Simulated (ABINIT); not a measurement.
# FeB2 (P6/mmm) in ABINIT: notebook

Aim: see how the results for FeB2 move with the level of theory and the settings. Levels: LDA, PBEsol. Tasks: single point, relaxation of cell and atoms.

Everything below comes from runs of ABINIT 10.8.3 (patched build). Logs are shortened: lines on timing, memory, paths and dates and some standing lists are left out, and cuts for length are marked. The log counts tension as positive stress, the text compression.

## Step 1: Starting point

It takes space group P6/mmm (No. 191, hexagonal). The conventional cell has a = 3.045 Å, b = 3.045 Å, c = 3.035 Å, α = 90.00°, β = 90.00°, γ = 120.00°. Fe (site symmetry 6/mmm) has 12 B at 2.32 Å as nearest neighbours. Around B (site symmetry -6m2) lie 3 B at 1.76 Å.

## Step 2: Single point, LDA, collinear spin, ferromagnetic start

run.abi

```
# Pseudopotentials
pp_dirpath "./"
pseudos "Fe.upf, B.upf"

# Structure
acell 3.045 3.045 3.035 Angstrom
rprim
     1.0000000000     0.0000000000     0.0000000000
    -0.5000000000     0.8660254038     0.0000000000
     0.0000000000     0.0000000000     1.0000000000
ntypat 2
znucl 26 5
natom 3
typat 1 2 2
xred
     0.0000000000     0.0000000000     0.0000000000
     0.6666666667     0.3333333333     0.5000000000
     0.3333333333     0.6666666667     0.5000000000

# Plane-wave basis
ecut 46.0

# k points
kptopt 1
ngkpt 8 8 7
nshiftk 1
shiftk 0.0 0.0 0.0

# Exchange and correlation
ixc 7

# Bands and occupations
nband 16
occopt 3
tsmear 0.05 eV

# Spin
nsppol 2
spinat
     0.0000000000     0.0000000000     3.0000000000
     0.0000000000     0.0000000000     0.0000000000
     0.0000000000     0.0000000000     0.0000000000

# SCF cycle
nstep 100
tolvrs 1.0e-10

# Output
iomode 3
prtwf 0
prtden 0
prteig 0
prtebands 0
```

Potentials or basis: PseudoDojo NC SR LDA v0.4.1 standard.

Run with:

```
$ mpirun --bind-to none -np 4 abinit run.abi > log 2>&1
```

run.abo:

```text
.Version 10.8.3 of ABINIT
 Symmetries : space group P6/m m m (#191); Bravais hP (primitive hexag.)
================================================================================
 Values of the parameters that define the memory need of the present run
     intxc =       0    ionmov =       0      iscf =       7    lmnmax =       6
     lnmax =       6     mgfft =      36  mpssoang =       3    mqgrid =    3001
     natom =       3  nloc_mem =       1    nspden =       2   nspinor =       1
    nsppol =       2      nsym =      24    n1xccc =    2501    ntypat =       2
    occopt =       3   xclevel =       1
       mpw =        2473          nfft =       46656          nkpt =          40
================================================================================
================================================================================

--------------------------------------------------------------------------------
------------- Echo of variables that govern the present computation ------------
--------------------------------------------------------------------------------
 -outvars: echo values of preprocessed input variables --------
            acell      5.7542160534E+00  5.7542160534E+00  5.7353187921E+00 Bohr
              amu      5.58470000E+01  1.08110000E+01
             ecut      4.60000000E+01 Hartree
              ixc           7
         kptrlatt        8    0    0      0    8    0      0    0    7
          kptrlen      4.01472315E+01
            natom           3
            nband          16
            ngfft          36      36      36
             nkpt          40
           nspden           2
           nsppol           2
            nstep         100
             nsym          24
           ntypat           2
           occopt           3
           prtden           0
        prtebands           0
           prteig           0
            prtwf           0
            rprim      1.0000000000E+00  0.0000000000E+00  0.0000000000E+00
                      -5.0000000000E-01  8.6602540380E-01  0.0000000000E+00
                       0.0000000000E+00  0.0000000000E+00  1.0000000000E+00
          spgroup         191
           spinat      0.0000000000E+00  0.0000000000E+00  3.0000000000E+00
                       0.0000000000E+00  0.0000000000E+00  0.0000000000E+00
                       0.0000000000E+00  0.0000000000E+00  0.0000000000E+00
           tolvrs      1.00000000E-10
           tsmear      1.83746611E-03 Hartree
            typat      1  2  2
           xangst      0.0000000000E+00  0.0000000000E+00  0.0000000000E+00
                       1.5225000000E+00  8.7901578486E-01  1.5175000000E+00
                      -2.7369139962E-18  1.7580315697E+00  1.5175000000E+00
            xcart      0.0000000000E+00  0.0000000000E+00  0.0000000000E+00
                       2.8771080267E+00  1.6610990937E+00  2.8676593961E+00
                      -5.1720178829E-18  3.3221981875E+00  2.8676593961E+00
             xred      0.0000000000E+00  0.0000000000E+00  0.0000000000E+00
                       6.6666666667E-01  3.3333333333E-01  5.0000000000E-01
                       3.3333333333E-01  6.6666666667E-01  5.0000000000E-01
            znucl       26.00000    5.00000

================================================================================

 chkinp: Checking input parameters for consistency.

================================================================================
== DATASET  1 ==================================================================

--- !DatasetInfo
iteration_state: {dtset: 1, }
dimensions: {natom: 3, nkpt: 40, mband: 16, nsppol: 2, nspinor: 1, nspden: 2, mpw: 2473, }
cutoff_energies: {ecut:  46.0, pawecutdg:  -1.0, }
electrons: {nelect:   2.20000000E+01, charge:   0.00000000E+00, occopt:   3.00000000E+00, tsmear:   1.83746611E-03, }
meta: {optdriver: 0, ionmov: 0, optcell: 0, iscf: 7, paral_kgb: 0, }
...

 Exchange-correlation functional for the present dataset will be:
  LDA: Perdew-Wang 92 LSD fit to Ceperley-Alder data - ixc=7
  J.P.Perdew and Y.Wang, PRB 45, 13244 (1992)

 Real(R)+Recip(G) space primitive vectors, cartesian coordinates (Bohr,Bohr^-1):
 R(1)=  5.7542161  0.0000000  0.0000000  G(1)=  0.1737856  0.1003352  0.0000000
 R(2)= -2.8771080  4.9832973  0.0000000  G(2)=  0.0000000  0.2006703  0.0000000
 R(3)=  0.0000000  0.0000000  5.7353188  G(3)=  0.0000000  0.0000000  0.1743582
 Unit cell volume ucvol=  1.6446009E+02 bohr^3
 Angles (23,13,12)=  9.00000000E+01  9.00000000E+01  1.20000000E+02 degrees

 getcut: wavevector=  0.0000  0.0000  0.0000  ngfft=  36  36  36
         ecut(hartree)=     46.000   => boxcut(ratio)=   2.04914

--- Pseudopotential description ------------------------------------------------
- pspini: atom type   1  psp file is ./Fe.upf
12 -1012 2 -1 1408                            pspcod,pspxc,lmax,lloc,mmax
     nproj     2     2     2

[... 78 lines left out ...]
  Sum:                10.707433     8.814771     19.522204     1.892662
 Total magnetization (from the atomic spheres):                1.892662
 Total magnetization (exact up - dn):                          1.904568

================================================================================

 ----iterations are completed or convergence reached----

 Mean square residual over all n,k,spin=   21.794E-08; max=  84.793E-06
 reduced coordinates (array xred) for    3 atoms
       0.000000000000      0.000000000000      0.000000000000
       0.666666666667      0.333333333333      0.500000000000
       0.333333333333      0.666666666667      0.500000000000
 rms dE/dt=  8.9755E-29; max dE/dt=  1.3463E-28; dE/dt below (all hartree)
    1       0.000000000000      0.000000000000      0.000000000000
    2       0.000000000000      0.000000000000      0.000000000000
    3      -0.000000000000     -0.000000000000      0.000000000000

 cartesian coordinates (angstrom) at end:
    1      0.00000000000000     0.00000000000000     0.00000000000000
    2      1.52250000000000     0.87901578485700     1.51750000000000
    3     -0.00000000000000     1.75803156971400     1.51750000000000

 cartesian forces (hartree/bohr) at end:
    1     -0.00000000000000    -0.00000000000000    -0.00000000000000
    2     -0.00000000000000    -0.00000000000000    -0.00000000000000
    3      0.00000000000000     0.00000000000000    -0.00000000000000
 frms,max,avg= 2.2059045E-29 4.0525054E-29   0.000E+00  0.000E+00  0.000E+00 h/b

 cartesian forces (eV/Angstrom) at end:
    1     -0.00000000000000    -0.00000000000000    -0.00000000000000
    2     -0.00000000000000    -0.00000000000000    -0.00000000000000
    3      0.00000000000000     0.00000000000000    -0.00000000000000
 frms,max,avg= 1.1343217E-27 2.0838821E-27   0.000E+00  0.000E+00  0.000E+00 e/A
 length scales=  5.754216053389  5.754216053389  5.735318792130 bohr
              =  3.045000000000  3.045000000000  3.035000000000 angstroms
 Fermi (or HOMO) energy (hartree) =   0.42141   Average Vxc (hartree)=  -0.48953
 Magnetization (Bohr magneton)=  1.90456819E+00
 Total spin up =  1.19522841E+01   Total spin down =  1.00477159E+01
 Eigenvalues (hartree) for nkpt=  40  k points, SPIN UP:
 kpt#   1, nband= 16, wtk=  0.00223, kpt=  0.0000  0.0000  0.0000 (reduced coord)
  -2.80129   -1.57563   -1.56692   -1.56692   -0.10707    0.26636    0.26636    0.27021
   0.33694    0.34213    0.34213    0.46085    0.46085    0.59282    0.59282    0.67693
      occupation numbers for kpt#   1
   1.00000    1.00000    1.00000    1.00000    1.00000    1.00000    1.00000    1.00000
   1.00000    1.00000    1.00000    0.00000    0.00000    0.00000    0.00000    0.00000
 prteigrs : prtvol=0 or 1, do not print more k-points.

 Eigenvalues (hartree) for nkpt=  40  k points, SPIN DOWN:
 kpt#   1, nband= 16, wtk=  0.00223, kpt=  0.0000  0.0000  0.0000 (reduced coord)
  -2.73204   -1.50363   -1.49626   -1.49626   -0.10144    0.29942    0.29942    0.32496
   0.33975    0.40133    0.40133    0.49887    0.49887    0.59999    0.59999    0.67289
      occupation numbers for kpt#   1
   1.00000    1.00000    1.00000    1.00000    1.00000    1.00000    1.00000    1.00000
   1.00000    0.99998    0.99998    0.00000    0.00000    0.00000    0.00000    0.00000
 prteigrs : prtvol=0 or 1, do not print more k-points.

--- !EnergyTerms
iteration_state     : {dtset: 1, }
comment             : Components of total free energy in Hartree
kinetic             :  6.16222731537159E+01
hartree             :  3.88236241834263E+01
xc                  : -2.00306132263559E+01
Ewald energy        : -8.45152341369885E+01
psp_core            :  2.88044628644123E+00
local_psp           : -1.22634903087765E+02
non_local_psp       : -7.30344139289731E+00
internal            : -1.31157848220423E+02
'-kT*entropy'       : -8.72553039155197E-04
total_energy        : -1.31158720773463E+02
total_energy_eV     : -3.56901061049546E+03
band_energy         : -1.13142936106094E+01
...

 Cartesian components of stress tensor (hartree/bohr^3)
  sigma(1 1)=  9.42699363E-04  sigma(3 2)=  0.00000000E+00
  sigma(2 2)=  9.42699362E-04  sigma(3 1)=  0.00000000E+00
  sigma(3 3)=  9.09988482E-04  sigma(2 1)=  0.00000000E+00

-Cartesian components of stress tensor (GPa)         [Pressure= -2.7414E+01 GPa]
- sigma(1 1)=  2.77351728E+01  sigma(3 2)=  0.00000000E+00
- sigma(2 2)=  2.77351728E+01  sigma(3 1)=  0.00000000E+00
- sigma(3 3)=  2.67727855E+01  sigma(2 1)=  0.00000000E+00

== END DATASET(S) ==============================================================
================================================================================

 -outvars: echo values of variables after computation  --------
            acell      5.7542160534E+00  5.7542160534E+00  5.7353187921E+00 Bohr
           etotal     -1.3115872077E+02
            fcart     -0.0000000000E+00 -0.0000000000E+00 -0.0000000000E+00
                      -2.3397150873E-29 -4.0525054064E-29 -0.0000000000E+00
                       2.3397150873E-29  4.0525054064E-29 -0.0000000000E+00
            rprim      1.0000000000E+00  0.0000000000E+00  0.0000000000E+00
                      -5.0000000000E-01  8.6602540380E-01  0.0000000000E+00
                       0.0000000000E+00  0.0000000000E+00  1.0000000000E+00
           strten      9.4269936282E-04  9.4269936215E-04  9.0998848159E-04
                       0.0000000000E+00  0.0000000000E+00  0.0000000000E+00
           xangst      0.0000000000E+00  0.0000000000E+00  0.0000000000E+00
                       1.5225000000E+00  8.7901578486E-01  1.5175000000E+00
                      -2.7369139962E-18  1.7580315697E+00  1.5175000000E+00
             xred      0.0000000000E+00  0.0000000000E+00  0.0000000000E+00
                       6.6666666667E-01  3.3333333333E-01  5.0000000000E-01
                       3.3333333333E-01  6.6666666667E-01  5.0000000000E-01
 Calculation completed.
```

Run time: 29 s. Hardware: 4 MPI ranks of Arm Neoverse V2, shared host; peak memory 0.32 GiB.

Results:

```
Free energy                                           : -3569.0106 eV
Pressure                                              : -27.4 GPa
Band gap on the k mesh                                : none (metal or under the smearing width)
Net moment                                            : 1.90 μB per cell
Site moments                                          : Fe +1.79; B +0.05 μB
Valence electrons inside the program's atomic spheres : Fe 14.12; B 2.70
```

Stress tensor (GPa, compression positive):
```
-27.74   0.00   0.00
  0.00 -27.74   0.00
  0.00   0.00 -26.77
```

Caveat: so large a pressure means that the cell lies far from this level's equilibrium, or that cutoff or potentials fall short; a cell with one magnetic atom can't hold antiferromagnetic order, which such compounds often take.

## Step 3: Relaxation of cell and atoms, PBEsol, collinear spin, ferromagnetic start

run.abi

```
pp_dirpath "./"
pseudos "Fe.upf, B.upf"

acell 3.045 3.045 3.035 Angstrom
rprim
     1.0000000000     0.0000000000     0.0000000000
    -0.5000000000     0.8660254038     0.0000000000
     0.0000000000     0.0000000000     1.0000000000
ntypat 2
znucl 26 5
natom 3
typat 1 2 2
chkprim 0
chksymtnons 0
tolsym 1.0e-6
xred
            0.0            0.0            0.0
            2/3            1/3            1/2
            1/3            2/3            1/2

ecut 45.0
ecutsm 0.5

kptopt 1
ngkpt 8 8 7
nshiftk 1
shiftk 0.0 0.0 0.0

ixc -116133

nband 16
occopt 3
tsmear 0.05 eV

nsppol 2
spinat
     0.0000000000     0.0000000000     3.0000000000
     0.0000000000     0.0000000000     0.0000000000
     0.0000000000     0.0000000000     0.0000000000

nstep 80
tolvrs 1.0e-12

iomode 3
prteig 0
prtebands 0
prtwf 0
prtden 0

ionmov 2
optcell 2
ntime 50
tolmxf 2.0e-5
dilatmx 1.08
```

Potentials or basis: PseudoDojo NC SR PBEsol v0.4.1 standard.

Run with:

```
$ mpirun --bind-to none -np 4 abinit run.abi > log 2>&1
```

It took 5.9 min on 4 MPI ranks of Arm Neoverse V2, shared host; peak memory 0.44 GiB.

Results (log left out):

```
Free energy                            : -3567.4804 eV
Relaxed volume                         : 7.04 Å³/atom
Relaxed cell                           : a = 3.032 Å, b = 3.032 Å, c = 2.654 Å, α = 90.00°, β = 90.00°, γ = 120.00°
Space group after relaxing (to 0.05 Å) : P6/mmm (No. 191)
Energy gained by relaxing              : 80.9 meV/atom
Ionic steps                            : 9
Pressure after relaxing                : 0.0 GPa
Band gap on the k mesh                 : none (metal or under the smearing width)
Net moment                             : 0.76 μB per cell
Site moments                           : Fe +0.71; B +0.02 μB
```

Step by step:
```
step  energy change (eV)  largest force (eV/Å)  pressure (GPa)  volume (Å³)
   1              0.0000                0.0000          -16.29        24.37
   2             -0.0962                0.0000           -9.64        23.18
   3             -0.1505                0.0000            2.79        21.53
   4             -0.1641                0.0000            1.13        21.60
   5             -0.2333                0.0000            0.84        20.97
   6             -0.2391                0.0000           -1.01        21.28
   7             -0.2428                0.0000           -0.11        21.14
   8             -0.2428                0.0000            0.00        21.13
   9             -0.2428                0.0000            0.00        21.13
```

Final structure:
```xyz
3
Lattice="3.0325 0.0000 0.0000 -1.5162 2.6262 0.0000 0.0000 0.0000 2.6538" Properties=species:S:1:pos:R:3 pbc="T T T"
Fe    0.0000    0.0000    0.0000
B     1.5162    0.8754    1.3269
B     0.0000    1.7508    1.3269
```

Caveat: the volume moved by -13 % from the deposited cell, more than functionals usually miss; a cell with one magnetic atom can't hold antiferromagnetic order, which such compounds often take.

## Step 4: Single point, PBEsol, collinear spin, ferromagnetic start (cell relaxed)

run.abi

```
pp_dirpath "./"
pseudos "Fe.upf, B.upf"

acell 3*1.0
rprim
     5.7305224366     0.0000000000     0.0000000000
    -2.8652612183     4.9627780182     0.0000000000
     0.0000000000     0.0000000000     5.0150319502
ntypat 2
znucl 26 5
natom 3
typat 1 2 2
xred
     0.0000000000     0.0000000000     0.0000000000
     0.6666666700     0.3333333300     0.5000000000
     0.3333333300     0.6666666700     0.5000000000
chkprim 0
chksymtnons 0
tolsym 1.0e-6

ecut 45.0

kptopt 1
ngkpt 8 8 7
nshiftk 1
shiftk 0.0 0.0 0.0

ixc -116133

nband 16
occopt 3
tsmear 0.05 eV

nsppol 2
spinat
     0.0000000000     0.0000000000     3.0000000000
     0.0000000000     0.0000000000     0.0000000000
     0.0000000000     0.0000000000     0.0000000000

nstep 100
tolvrs 1.0e-10

iomode 3
prtwf 0
prtden 0
prteig 0
prtebands 0
enunit 1
```

Run with:

```
$ mpirun --bind-to none -np 4 abinit run.abi > log 2>&1
```

Run time: 24 s. Hardware: 4 MPI ranks of Arm Neoverse V2, shared host; peak memory 0.32 GiB.

The run converged. Its results:

```yaml
Free_energy: -3567.4804 eV
Pressure: -0.1 GPa
Band_gap_on_the_k_mesh: none (metal or under the smearing width)
Net_moment: 0.76 μB per cell
Site_moments: Fe +0.71; B +0.02 μB
Valence_electrons_inside_the_program's_atomic_spheres: Fe 14.34; B 2.85
```

Levels at points of the mesh, in eV from the Fermi level:
Spin up:
| k point | band 9 | band 10 | band 11 | band 12 | band 13 | band 14 |
| --- | --- | --- | --- | --- | --- | --- |
| (0.00, 0.00, 0.00) | -1.43 | -1.43 | -0.49 | 2.22 | 2.22 | 3.65 |
| (0.50, 0.00, 0.00) | -3.43 | -1.63 | -1.33 | -1.10 | 5.26 | 5.77 |
Spin down:
| k point | band 7 | band 8 | band 9 | band 10 | band 11 | band 12 | band 13 | band 14 |
| --- | --- | --- | --- | --- | --- | --- | --- | --- |
| (0.00, 0.00, 0.00) | -4.97 | -3.40 | -0.88 | -0.88 | -0.44 | 2.68 | 2.68 | 3.72 |
| (0.50, 0.00, 0.00) | -5.06 | -4.01 | -3.06 | -1.09 | -0.66 | -0.23 | 5.30 | 6.01 |

Caveat: a cell with one magnetic atom can't hold antiferromagnetic order, which such compounds often take.

## Step 5: The runs side by side

```tsv
task	level	potentials or basis	cell	cutoff (eV)	cell freedom (optcell)	optimiser (ionmov)	cutoff smearing ecutsm (Ha)	force stop (Ha/bohr)	gap on the mesh (eV)	pressure (GPa)	moment (μB)
single point	LDA	PseudoDojo NC SR LDA v0.4.1 standard	as given	1252	-	-	-	-	none	-27.4	1.90
relaxation of cell and atoms	PBEsol	PseudoDojo NC SR PBEsol v0.4.1 standard	relaxed	1225	2	2	0.5	2e-05	none	0.0	0.76
single point	PBEsol	PseudoDojo NC SR PBEsol v0.4.1 standard	cell relaxed	1225	-	-	-	-	none	-0.1	0.76
```

Alike in all rows: spin collinear, ferromagnetic start; k mesh 8 × 8 × 7; smearing fermi-dirac 0.05 eV.

Caveats: a cell with one magnetic atom can't hold antiferromagnetic order, which such compounds often take; so large a pressure means that the cell lies far from this level's equilibrium, or that cutoff or potentials fall short (some runs); the volume moved by -13 % from the deposited cell, more than functionals usually miss (some runs).

Absolute energies hang on the potentials; compare differences alone.
